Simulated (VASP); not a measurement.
# CsH (Fm-3m) in VASP: single point with PBE

Aim: the single point of CsH with PBE.

All numbers are computed with VASP 6.6.1; they aren't measurements. Logs are shortened: lines on timing, memory, paths and dates and some standing lists are left out, and cuts for length are marked.

## (1) The crystal as given

Symmetry: Fm-3m, No. 225, cubic system. The conventional cell has a = 6.376 Å, b = 6.376 Å, c = 6.376 Å, α = 90.00°, β = 90.00°, γ = 90.00°. Cs (site symmetry m-3m) is surrounded by 6 H at 3.19 Å. Around H (site symmetry m-3m) lie 6 Cs at 3.19 Å.

## (2) Single point, PBE

INCAR reads:

```
  ALGO = Fast
  EDIFF = 1E-6
  ENCUT = 520
  GGA = PE
  ISIF = 2
  ISMEAR = -1
  LASPH = True
  LCHARG = True
  LELF = True
  LREAL = False
  LVHAR = True
  LWAVE = False
  NBANDS = 12
  NELM = 100
  PREC = Accurate
  SIGMA = 0.1
```

KPOINTS reads:

```
k-points
0
Gamma
  3 3 3
```

POSCAR reads:

```
CsH
1.0
    0.0000000000      3.1880000000      3.1880000000
    3.1880000000      0.0000000000      3.1880000000
    3.1880000000      3.1880000000      0.0000000000
Cs H
1 1
Direct
    0.0000000000      0.0000000000      0.0000000000
    0.5000000000      0.5000000000      0.5000000000
```

Potentials or basis: VASP PAW PBE potentials, release 64 (Cs_sv, H).

Command:

```sh
> cat potpaw_PBE.64/Cs_sv/POTCAR potpaw_PBE.64/H/POTCAR > POTCAR
> mpirun -np 1 vasp_std > vasp.out
```

OUTCAR:

```text
EDIFF = 1E-6
   ENCUT = 520
   GGA = PE
   ISIF = 2
   ISMEAR = -1
   LASPH = True
   LREAL = False
   NELM = 100
   PREC = Accurate

 ion  position               nearest neighbor table
   1  0.000  0.000  0.000-
   2  0.500  0.500  0.500-

  LATTYP: Found a face centered cubic cell.
 ALAT       =     6.3760000000

  Lattice vectors:

 A1 = (   0.0000000000,   3.1880000000,   3.1880000000)
 A2 = (   3.1880000000,   0.0000000000,   3.1880000000)
 A3 = (   3.1880000000,   3.1880000000,   0.0000000000)

Analysis of symmetry for initial positions (statically):
=====================================================================
 Subroutine PRICEL returns:
 Original cell was already a primitive cell.

 Routine SETGRP: Setting up the symmetry group for a
 face centered cubic supercell.

 Subroutine GETGRP returns: Found 48 space group operations
 (whereof 48 operations were pure point group operations)
 out of a pool of 48 trial point group operations.

The static configuration has the point symmetry O_h .

Analysis of symmetry for dynamics (positions and initial velocities):
=====================================================================
 Subroutine PRICEL returns:
 Original cell was already a primitive cell.

 Routine SETGRP: Setting up the symmetry group for a
 face centered cubic supercell.

 Subroutine GETGRP returns: Found 48 space group operations
 (whereof 48 operations were pure point group operations)
 out of a pool of 48 trial point group operations.

The dynamic configuration has the point symmetry O_h .

 Subroutine INISYM returns: Found 48 space group operations
 (whereof 48 operations are pure point group operations),
 and found     1 'primitive' translations

----------------------------------------------------------------------------------------

                                     Primitive cell

  volume of cell :      64.8015

  direct lattice vectors                    reciprocal lattice vectors
     0.000000000  3.188000000  3.188000000    -0.156838143  0.156838143  0.156838143
     3.188000000  0.000000000  3.188000000     0.156838143 -0.156838143  0.156838143
     3.188000000  3.188000000  0.000000000     0.156838143  0.156838143 -0.156838143

  length of vectors
     4.508512837  4.508512837  4.508512837     0.271651632  0.271651632  0.271651632

  position of ions in fractional coordinates (direct lattice)
     0.000000000  0.000000000  0.000000000
     0.500000000  0.500000000  0.500000000

  ion indices of the primitive-cell ions
   primitive index   ion index
                 1           1
                 2           2

----------------------------------------------------------------------------------------

 KPOINTS: k-points

Automatic generation of k-mesh.
 Grid dimensions read from file:
 generate k-points for:    3    3    3

 Generating k-lattice:

  Cartesian coordinates                     Fractional coordinates (reciprocal lattice)
    -0.052279381  0.052279381  0.052279381     0.333333333  0.000000000  0.000000000
     0.052279381 -0.052279381  0.052279381     0.000000000  0.333333333  0.000000000
     0.052279381  0.052279381 -0.052279381     0.000000000  0.000000000  0.333333333

  Length of vectors
     0.090550544  0.090550544  0.090550544

  Shift w.r.t. Gamma in fractional coordinates (k-lattice)
     0.000000000  0.000000000  0.000000000

 Subroutine IBZKPT returns following result:
 ===========================================

 Found      4 irreducible k-points:

 Following reciprocal coordinates:
            Coordinates               Weight
  0.000000  0.000000  0.000000      1.000000
  0.333333  0.000000  0.000000      8.000000
  0.333333  0.333333  0.000000      6.000000
 -0.333333  0.333333  0.000000     12.000000
   k-points           NKPTS =      4   k-points in BZ     NKDIM =      4   number of bands    NBANDS=     12
   number of dos      NEDOS =    301   number of ions     NIONS =      2
   total plane-waves  NPLWV =  46656
   dimension x,y,z NGX =    36 NGY =   36 NGZ =   36
   dimension x,y,z NGXF=    72 NGYF=   72 NGZF=   72
   ions per type =               1   1
   NGX,Y,Z   is equivalent  to a cutoff of  13.27, 13.27, 13.27 a.u.
   NGXF,Y,Z  is equivalent  to a cutoff of  26.55, 26.55, 26.55 a.u.
 SYSTEM =  unknown system
   PREC   = accura    normal or accurate (medium, high low for compatibility)
   ISTART =      0    job   : 0-new  1-cont  2-samecut
   ICHARG =      2    charge: 1-file 2-atom 10-const
   ISPIN  =      1    spin polarized calculation?
   LNONCOLLINEAR =      F non collinear calculations
   LSORBIT =      F    spin-orbit coupling
   LASPH  =      T    aspherical Exc in radial PAW
   ENCUT  =  520.0 eV  38.22 Ry    6.18 a.u.   8.38  8.38  8.38*2*pi/ulx,y,z
   NELM   =    100;   NELMIN=  2; NELMDL= -5     # of ELM steps
   EDIFF  = 0.1E-05   stopping-criterion for ELM
   LREAL  =      F    real-space projection
   EDIFFG = 0.1E-04   stopping-criterion for IOM
   NSW    =      0    number of steps for IOM
   IBRION =     -1    ionic relax: 0-MD 1-quasi-New 2-CG
   NFREE  =      0    steps in history (QN), initial steepest desc. (CG)
   ISIF   =      2    stress and relaxation
   ISYM   =      2    0-nonsym 1-usesym 2-fastsym
   POTIM  = 0.5000    time-step for ionic-motion
   TEBEG  =    0.0;   TEEND  =   0.0 temperature during run
   PSTRESS=    0.0 pullay stress
   NELECT =      10.0000    total number of electrons
   NUPDOWN=      -1.0000    fix difference up-down
   EMIN   =  10.00;   EMAX   =-10.00  energy-range for DOS
   EFERMI =   0.00;   METHOD = LEGACY
   ISMEAR =    -1;   SIGMA  =   0.10  broadening in eV -4-tet -1-fermi 0-gaus
   EFERMI_NEDOS =   21; number of points for ismear=-14 and -15
   IALGO  =     68    algorithm
   IMIX   =      4    mixing-type and parameters
     AMIX     =   0.40;   BMIX     =  1.00
     AMIX_MAG =   1.60;   BMIX_MAG =  1.00
  volume/ion in A,a.u.               =      32.40       218.65
  Fermi-wavevector in a.u.,A,eV,Ry     =   0.878105  1.659378 10.491026  0.771069
  Thomas-Fermi vector in A             =   1.998146
   LORBIT       =      0    0 simple, 1 ext, 2 COOP (PROOUT), +10 PAW based schemes
   GGA     = PE    functional components
   LHFCALC =     F    Hartree Fock is set to
   AEXX    =    0.0000 exact exchange contribution
   IVDW    =     0    specifies the selected vdW correction
   LEPSILON=     F    determine dielectric tensor
   LRPA    =     F    only Hartree local field effects (RPA)
 non-spin polarized calculation
 RMM-DIIS sequential band-by-band and
  energy-cutoff  :      520.00
  volume of cell :       64.80
 maximum number of plane-waves:      1807
 NGX is ok and might be reduce to    36
   NGX = 17   NGY = 17   NGZ = 17

 number of electron      10.0000000 magnetization

 number of electron       9.9999999 magnetization

 Free energy of the ion-electron system (eV)
  ---------------------------------------------------
  ext. energy  EPLUGINS =         0.00000000
  ---------------------------------------------------
  free energy    TOTEN  =        -4.56281465 eV

  energy without entropy =       -4.56281457  energy(sigma->0) =       -4.56281461

 E-fermi :   1.3715     XC(G=0):  -7.2173

 val. band max:       -0.3972378822   @ k =   0.3333   0.0000   0.0000
 cond. band min:       3.0906634596   @ k =   0.3333   0.0000   0.0000
 fundamental gap:      3.4879013419
 Fermi energy:         1.3715304966

 k-point     1 :       0.0000    0.0000    0.0000
  band No.  band energies     occupation
      1     -21.3243      2.00000
      2      -7.7869      2.00000
      3      -7.7869      2.00000
      4      -7.7869      2.00000
      5      -1.6111      2.00000
      6       5.3330      0.00000
      7       5.3330      0.00000
      8       5.3330      0.00000
      9       5.9672      0.00000
     10       7.0857      0.00000
     11       7.0857      0.00000
     12       9.1228      0.00000

 k-point     2 :       0.3333    0.0000    0.0000
  band No.  band energies     occupation
      1     -21.2667      2.00000
      2      -8.4295      2.00000
      3      -7.8564      2.00000
      4      -7.8564      2.00000
      5      -0.3972      2.00000
      6       3.0907      0.00000
      7       5.1349      0.00000
      8       5.1349      0.00000
      9       6.5057      0.00000
     10       7.4033      0.00000
     11       7.4033      0.00000
     12      11.6609      0.00000

 k-point     3 :       0.3333    0.3333    0.0000
  band No.  band energies     occupation
      1     -21.2482      2.00000
      2      -8.3567      2.00000
      3      -7.9904      2.00000
      4      -7.9904      2.00000
      5      -0.8706      2.00000
      6       3.6400      0.00000
      7       4.7376      0.00000
      8       6.8478      0.00000
      9       6.8478      0.00000
     10       7.5455      0.00000
     11       8.0394      0.00000
     12      10.8500      0.00000

 k-point     4 :      -0.3333    0.3333    0.0000
  band No.  band energies     occupation
      1     -21.2287      2.00000
      2      -8.3424      2.00000
      3      -8.2944      2.00000
      4      -7.9586      2.00000
      5      -0.4781      2.00000
      6       3.5336      0.00000
      7       4.6794      0.00000
      8       5.9693      0.00000
      9       7.2424      0.00000
     10       7.6880      0.00000
     11       8.6157      0.00000
     12      10.7568      0.00000

------------------------ aborting loop because EDIFF is reached ----------------------------------------

  FORCE on cell =-STRESS in cart. coord.  units (eV):
  Direction    XX          YY          ZZ          XY          YZ          ZX
  --------------------------------------------------------------------------------------
  -------------------------------------------------------------------------------------
  Total        0.0668670      0.0668670      0.0668670      0.0000000      0.0000000      0.0000000
  in kB        1.6532469      1.6532469      1.6532469      0.0000000      0.0000000      0.0000000
  external PRESSURE =       1.6532469 kB  Pullay stress =       0.0000000 kB

 VOLUME and BASIS-vectors are now :
 -----------------------------------------------------------------------------
  energy-cutoff  :      520.00
  volume of cell :       64.80
      direct lattice vectors                 reciprocal lattice vectors
     0.000000000  3.188000000  3.188000000    -0.156838143  0.156838143  0.156838143
     3.188000000  0.000000000  3.188000000     0.156838143 -0.156838143  0.156838143
     3.188000000  3.188000000  0.000000000     0.156838143  0.156838143 -0.156838143

 POSITION                                       TOTAL-FORCE (eV/Angst)
 -----------------------------------------------------------------------------------
      0.00000      0.00000      0.00000        -0.000000      0.000000     -0.000000
      3.18800      3.18800      3.18800         0.000000     -0.000000      0.000000
 -----------------------------------------------------------------------------------
    total drift:                               -0.000000      0.000000      0.000000

  FREE ENERGIE OF THE ION-ELECTRON SYSTEM (eV)
  ---------------------------------------------------
  free  energy   TOTEN  =        -4.5628146480 eV

  energy  without entropy=       -4.5628145709  energy(sigma->0) =       -4.56281461
```

Wall time 8.1 s (1 thread of Intel Xeon Platinum 8488C (Sapphire Rapids), shared host); peak memory 0.19 GiB.

What came out:

* Free energy: -4.5628 eV
* Pressure: 0.2 GPa
* Band gap on the k mesh: 3.49 eV, direct

Levels at points of the mesh, in eV from the valence-band top:
```csv
k point,band 2,band 3,band 4,band 5,band 6,band 7,band 8,band 9
"(0.00, 0.00, 0.00)",-7.39,-7.39,-7.39,-1.21,5.73,5.73,5.73,6.36
```

Caveat: the k mesh is coarse (spacing up to 0.57 Å⁻¹), so the values aren't converged; spin-orbit coupling is left out, which moves the levels of the heavy elements; an odd mesh through Γ misses points on the zone boundary, where band edges often lie.
